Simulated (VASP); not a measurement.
Runs of VASP 6.6.1 on LuSb. Symmetry: Fm-3m, No. 225, cubic system. The conventional cell has a = 6.001 Å, b = 6.001 Å, c = 6.001 Å, α = 90.00°, β = 90.00°, γ = 90.00°. Lu (site symmetry m-3m) has 6 Sb at 3.00 Å as nearest neighbours. Sb (site symmetry m-3m) has 6 Lu at 3.00 Å as nearest neighbours. The cell is a database's computed one.

| task | level | spin | cell | cutoff (eV) | k mesh for the DOS | occupations for the DOS | pressure (GPa) |
| --- | --- | --- | --- | --- | --- | --- | --- |
| band structure | PBE | off | Fm-3m, 27.02 Å³/atom | 520 | - | - | 3.2 |
| relaxation of cell and atoms | PBEsol | off | relaxed | 600 | - | - | 0.0 |
| band structure | LDA | off | Fm-3m, 27.02 Å³/atom | 520 | - | - | (a) |
| band structure | PBE | SOC, no magnetisation | Fm-3m, 27.02 Å³/atom | 520 | - | - | 3.1 |
| band structure | r2SCAN | off | Fm-3m, 27.02 Å³/atom | 520 | - | - | 3.1 |

Alike in all rows: potentials or basis VASP PAW PBE potentials, release 64 (Lu, Sb); k mesh 10 × 10 × 10; smearing methfessel-paxton 0.1 eV.

Problem. Fill in the values left out.

Solution. (a) -2.0.

Caveats: the PAW data sets were made with another functional, which shifts forces and pressure a little (some runs).

Wall-clock times with 2 atoms in the input: LDA band structure, 45 s; PBE band structure, 48 s; PBEsol cell relaxation, 63 s; r2SCAN band structure, 2.6 min; PBE band structure with spin-orbit coupling, 4 min. They ran on 4 MPI ranks of AMD EPYC 9R45 (Zen 5). This isn't a like-for-like benchmark. The hosts were shared with other jobs, which can slow a run.
